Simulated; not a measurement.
# PrAg (Pm-3m): single point with LDA

Aim: the single point of PrAg with LDA.

Everything below comes from runs of the program. Logs are shortened: lines on timing, memory, paths and dates and some standing lists are left out, and cuts for length are marked.

## 1. The cell of the first run

Symmetry: Pm-3m, No. 221, cubic system. Conventional cell: a = 3.780 Å, b = 3.780 Å, c = 3.780 Å, α = 90.00°, β = 90.00°, γ = 90.00°. Pr (site symmetry m-3m) has 8 Ag at 3.27 Å as nearest neighbours. Ag (site symmetry m-3m) is surrounded by 8 Pr at 3.27 Å.

## 2. Single point, LDA, non-collinear spin, antiferromagnetic start (another cell of the same crystal, with 4 atoms)

input.yaml

```yaml
crystal:
  lattice:
    - [3.78, 0.0, 0.0]
    - [0.0, 3.78, 0.0]
    - [0.0, 0.0, 7.56]
  atoms:
    - { symbol: Pr, position: [0.5, 0.5, 0.25], spin: 2.001, spin_axis: [1.155, 1.155, 1.155] }
    - { symbol: Pr, position: [0.5, 0.5, 0.75], spin: 2.001, spin_axis: [-1.155, -1.155, -1.155] }
    - { symbol: Ag, position: [0.0, 0.0, 0.0] }
    - { symbol: Ag, position: [0.0, 0.0, 0.5] }
hamiltonian:
  xc: lda
  pseudopotentials: { kind: paw }
magnetization:
  noncollinear: true
  spin_orbit: false
kpoints:
  mp_grid: { grid: [6, 6, 3] }
scf:
  occupations: { method: fermi_dirac, width: 0.05 }
output:
  forces: true
  stress: true
  eigenvalues: true
```

Potentials or basis: built-in PAW.

Launch:

```
$ dft run input.yaml --threads 2 --pin off --max-ram 5632MiB --backend cpu --events-out ev --progress --plain --runs-dir out
```

Standard output:

```text
Warning: RAYON_NUM_THREADS=2 ignored (pool sized by the plan → 2); use --threads N
band count auto-derived: 98 (N_el = 64.0; filled up to band 64; 78 by the electrons, moments and atoms)
Engine: dft, aarch64-unknown-linux-gnu
Pseudopotentials: kind: paw
Pseudopotential: Pr, paw, valence charge 13, recommended cutoff 420 eV (normal), Pr.paw
Pseudopotential: Ag, paw, valence charge 19, recommended cutoff 420 eV (normal), Ag.paw
Functional definition: SPW92
  exchange = slater_x
  correlation = pw_c
this run first makes a single point of its starting geometry on two collinear spin channels, or without spin where it has no moments, for its own SCFs to start from. `scf.lower_state_search: off` leaves that single point out
Crystal: 4 atoms, lattice volume = 108.020 Å³
Basis set: ecut = 420 eV, 2065 PW (Γ)
Bands: 49, of which v1, the nominal top of the filled ones, is band 32 counted from 1 (31 counted from 0)
Symmetry: 16 space group operations
[... 127 lines left out ...]
  E_vpaw       = -843.259019  (= ΣTr[D̂ρ^β])
  E_aug_tail   = 0.000511  (compensation charges beyond the density's cutoff)
  E_ewald      = -7237.627650
  E_core_change = 2.590601  (= ΣΔE_core)
  E_smearing   = -0.242159  (= −TS)
  E_closure    = -0.000000  (closes the sum)
  Σ components = -28420.279916   (vs F -28420.279916, Δ=0.00e0)
--- Forces (eV/Å), atoms counted from 1 ---
  atom   1  Pr     0.00000000     0.00000000     0.00000000
  atom   2  Pr    -0.00000000    -0.00000000     0.00000000
  atom   3  Ag    -0.00000000    -0.00000000     0.00001314
  atom   4  Ag     0.00000000    -0.00000000    -0.00001314
  max |Σ_I F_I| component: 1.80e-23 eV/Å
--- Stress (GPa, compression-positive) ---
       -6.438414      -0.061564       0.000000
       -0.061564      -6.438414       0.000000
        0.000000       0.000000      -5.913399
  P = ⅓ Tr σ = -6.2634 GPa (-62.634 kbar)
--- Band table (eV; the first three rows and the last of 26) ---
  k-point 0: bands = ["-79.2115", "-79.2115", "-79.2114", "-79.2114", "-42.7362", "-42.7362", "-42.7342", "-42.7342", "-42.7340", "-42.7340", "-42.7337", "-42.7337", "-42.7334", "-42.7334", "-42.7333", "-42.7333", "-23.3346", "-23.3346", "-22.3361", "-22.3361", "-5.4624", "-5.4624", "-5.0551", "-5.0551", "-5.0484", "-5.0484", "-4.4864", "-4.4864", "-4.2539", "-4.2538", "-4.2386", "-4.2386", "7.5063", "7.5063", "7.7529", "7.7529", "7.7541", "7.7541", "7.9765", "7.9765", "8.3266", "8.3266", "8.3275", "8.3275", "8.3283", "8.3283", "8.3684", "8.3684", "8.3686", "8.3686", "8.3697", "8.3697", "8.4185", "8.4185", "10.5958", "10.5958", "10.9608", "10.9608", "12.8463", "12.8463", "12.8548", "12.8548", "12.8863", "12.8863", "12.9506", "12.9506", "13.0003", "13.0003", "13.0032", "13.0032", "13.0272", "13.0272", "13.0375", "13.0375", "13.3597", "13.3597", "13.4797", "13.4797", "14.1322", "14.1322", "14.1637", "14.1637", "14.2044", "14.2044", "14.2342", "14.2342", "14.4657", "14.4657", "14.4798", "14.4798", "14.4852", "14.4852", "14.4923", "14.4923", "14.4996", "14.4996", "17.2352", "17.2352"]
  k-point 1: bands = ["-79.2115", "-79.2115", "-79.2115", "-79.2115", "-42.7356", "-42.7356", "-42.7343", "-42.7343", "-42.7341", "-42.7341", "-42.7341", "-42.7341", "-42.7334", "-42.7334", "-42.7333", "-42.7333", "-23.3343", "-23.3343", "-22.3364", "-22.3364", "-5.3983", "-5.3983", "-5.0547", "-5.0547", "-5.0481", "-5.0481", "-4.5670", "-4.5670", "-4.2544", "-4.2544", "-4.2391", "-4.2391", "7.8070", "7.8070", "7.8934", "7.8934", "7.9184", "7.9184", "7.9543", "7.9543", "8.1901", "8.1901", "8.3349", "8.3349", "8.3358", "8.3358", "8.3560", "8.3560", "8.3572", "8.3572", "8.3810", "8.3810", "8.4059", "8.4059", "9.1219", "9.1219", "12.4875", "12.4875", "12.8358", "12.8358", "12.8497", "12.8497", "12.9124", "12.9124", "12.9484", "12.9484", "12.9950", "12.9950", "13.0247", "13.0247", "13.0352", "13.0352", "13.0385", "13.0385", "13.4557", "13.4557", "13.4559", "13.4559", "14.0513", "14.0513", "14.1636", "14.1636", "14.1946", "14.1947", "14.2004", "14.2004", "14.3687", "14.3687", "14.4040", "14.4040", "14.4568", "14.4568", "15.0787", "15.0787", "15.0809", "15.0809", "16.3530", "16.3530"]
  k-point 2: bands = ["-79.2115", "-79.2115", "-79.2114", "-79.2114", "-42.7361", "-42.7361", "-42.7346", "-42.7346", "-42.7344", "-42.7344", "-42.7337", "-42.7337", "-42.7336", "-42.7336", "-42.7334", "-42.7334", "-23.3252", "-23.3252", "-22.3261", "-22.3261", "-5.4401", "-5.4401", "-5.1941", "-5.1941", "-5.0393", "-5.0393", "-4.4717", "-4.4717", "-4.3974", "-4.3974", "-4.2322", "-4.2322", "7.8063", "7.8063", "7.8948", "7.8948", "7.9535", "7.9535", "8.0015", "8.0015", "8.1548", "8.1548", "8.2688", "8.2688", "8.3302", "8.3302", "8.3560", "8.3560", "8.3564", "8.3564", "8.3815", "8.3815", "8.3855", "8.3855", "10.7460", "10.7460", "11.2267", "11.2267", "12.7795", "12.7795", "12.8565", "12.8565", "12.8730", "12.8730", "12.9476", "12.9476", "12.9992", "12.9992", "13.0187", "13.0187", "13.0220", "13.0220", "13.2610", "13.2610", "13.3763", "13.3763", "13.6818", "13.6818", "14.0898", "14.0898", "14.1368", "14.1368", "14.1990", "14.1990", "14.2481", "14.2481", "14.3878", "14.3878", "14.4721", "14.4721", "14.4983", "14.4983", "14.6570", "14.6570", "14.9458", "14.9458", "16.2959", "16.2959"]
  k-point 25: bands = ["-79.2114", "-79.2114", "-79.2113", "-79.2113", "-42.7364", "-42.7364", "-42.7363", "-42.7363", "-42.7357", "-42.7357", "-42.7356", "-42.7356", "-42.7352", "-42.7352", "-42.7340", "-42.7340", "-23.2607", "-23.2607", "-22.2573", "-22.2573", "-5.5162", "-5.5162", "-5.5099", "-5.5099", "-5.2636", "-5.2636", "-4.7422", "-4.7422", "-4.7280", "-4.7280", "-4.4298", "-4.4298", "7.9271", "7.9271", "8.0465", "8.0465", "8.1165", "8.1165", "8.1177", "8.1177", "8.1460", "8.1460", "8.1880", "8.1880", "8.1894", "8.1894", "8.5109", "8.5109", "8.7417", "8.7417", "8.7485", "8.7485", "10.5542", "10.5542", "10.9747", "10.9747", "11.9096", "11.9096", "11.9165", "11.9165", "12.6212", "12.6212", "12.6916", "12.6916", "12.7090", "12.7090", "12.8103", "12.8103", "12.9621", "12.9621", "12.9903", "12.9903", "13.1171", "13.1171", "13.3984", "13.3984", "13.4329", "13.4329", "13.9020", "13.9020", "14.1446", "14.1446", "14.2248", "14.2248", "14.3420", "14.3421", "14.3824", "14.3824", "14.4650", "14.4650", "14.5294", "14.5294", "14.8274", "14.8274", "16.2666", "16.2666", "16.7671", "16.7671"]
```

Run time: 2.7 min. Hardware: 2 threads of Arm Neoverse V2, shared host; peak memory 1.2 GiB.

Results:

| Item | Value |
| --- | --- |
| Free energy | -28420.2799 eV |
| Pressure | -6.3 GPa |
| Band gap on the k mesh | none (metal or under the smearing width) |
| Net moment | 0.00 μB per cell |
| Absolute moment | 4.84 μB per cell |

Levels at points of the mesh, in eV from the Fermi level:
```tsv
k point	band 62	band 63	band 64	band 65	band 66	band 67
(0.00, 0.00, 0.00)	0.02	0.05	0.05	0.11	0.11	0.16
(0.00, -0.50, 0.00)	-0.03	-0.02	-0.02	0.07	0.07	0.16
(-0.50, -0.50, 0.00)	-0.42	-0.15	-0.15	-0.07	-0.07	0.06
```

Moments on the atoms (μB; x, y, z):
```
Pr   1.19  1.19  1.19
Pr  -1.19 -1.19 -1.19
Ag   0.00  0.00  0.00
Ag   0.00  0.00  0.00
```

Caveat: the magnetic or orbital state may not be the lowest; spin-orbit coupling is left out, which moves the levels of the heavy elements; without U or exact exchange the f levels are misplaced, which can close gaps and shift moments and volumes; the PAW data sets come from PBE, with cores solved anew for the run's functional, which leaves a small shift of forces and pressure. The state reached can hang on the start; a lower one may exist.
